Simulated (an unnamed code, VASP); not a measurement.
CaF2: VASP beside the unnamed code

```
Ca F
1.0
     0.00000    2.51275    2.73125
     2.51275    0.00000    2.73125
     2.51275    2.51275    0.00000
Ca F
1 2
Cartesian
  0.0000 0.0000 0.0000
  1.2564 1.2564 1.3656
  3.7691 3.7691 4.0969
```

Change from the starting cell: strain -0.080 along x and y, +0.000 along z, atoms carried along.

Alike in both runs: task single point; functional PBEsol; k mesh 8 × 8 × 8; occupations gaussian, width 0.05 eV; no spin polarisation.

```csv
,VASP,unnamed code
version,VASP 6.6.1,unnamed code
potentials or method,"VASP PAW PBE potentials, release 64 (Ca_sv, F)","scalar-relativistic, plane waves, PAW"
plane-wave cutoff (eV),520,420
valence electrons in the cell,24,24
```

VASP gave:

```
gap on the k mesh at the Fermi level (eV)       : 7.62
least direct gap on the mesh (eV)               : 7.89
pressure (GPa)                                  : 18.0
largest component of the traceless stress (GPa) : 7.69
```

**Question.** Which values does the unnamed code return?

**Answer.** gap on the k mesh at the Fermi level (eV): 7.65; least direct gap on the mesh (eV): 7.92; pressure (GPa): 17.2; largest component of the traceless stress (GPa): 7.80.

Caveats: so large a pressure means that the cell lies far from this level's equilibrium, or that cutoff or potentials fall short (VASP); the potentials were made for another functional, which shifts forces and pressure (VASP). A k mesh can miss the band edges.

How long it took:

|  | VASP | unnamed code |
| --- | --- | --- |
| wall time | not given | 1.5 s |
| run on | 1 core | 1 thread |
| processor | Intel Xeon Platinum 8488C (Sapphire Rapids) | not recorded |
| launch command | `mpirun -np 1 vasp_std > vasp.out` | `dft run input.yaml --threads 1 --pin off --max-ram 1228MiB --backend cpu --events-out ev --progress --plain --runs-dir out` |

Each run was timed once on a shared host, so it is rough. A run may also have computed things that aren't shown. The unnamed code was a development build. These times show the scale of the cost.
